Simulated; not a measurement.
## Property card for YS

Theory: DFT r2SCAN, scalar-relativistic, plane waves, PAW.

Plane waves to 500 eV, a k mesh through Γ of 14×14×14 on the computed 2-atom cell and Gaussian smearing (0.10 eV); no spin polarisation.

The structure is relaxed at this level of theory with its symmetry kept. Whether it is the stable form of this composition wasn't checked.

```cif
data_structure
_symmetry_space_group_name_H-M 'P 1'
_symmetry_Int_Tables_number 1
_cell_length_a 3.9076
_cell_length_b 3.9076
_cell_length_c 3.9076
_cell_angle_alpha 60.000
_cell_angle_beta 60.000
_cell_angle_gamma 60.000
_cell_volume 42.19
loop_
_atom_site_label
_atom_site_type_symbol
_atom_site_fract_x
_atom_site_fract_y
_atom_site_fract_z
_atom_site_occupancy
Y1 Y 0.50000 0.50000 0.50000 1
S1 S 0.00000 0.00000 0.00000 1
```

| Quantity | Value |
| --- | --- |
| Space group | Fm-3m (No. 225) |
| Volume per atom | 21.10 Å³ |
| Generalised Kohn–Sham band gap | none (metal) |
| Density of states at the Fermi level | 0.91 states/eV per cell |
| Löwdin character within 0.5 eV of the Fermi level | Y 4d 82 %, S 3p 9 %, unprojected 7 % |
| Bulk modulus | 99 GPa |
| Its pressure derivative | 4.3 |
| Bader charges (e) | Y (1 in the cell) 1.73, S (1 in the cell) -1.73 |

Spin polarisation was left out, and a magnetic state may lie lower.

Wall times with 2 atoms in the input, where recorded: r2SCAN single point (8 runs), 6.2 to 29 s each on one thread of Arm Neoverse V2; r2SCAN cell relaxation, 38 s on one thread of Arm Neoverse V1. The times give a sense of scale, and aren't a controlled comparison. The hosts were shared, and the program was a development build.
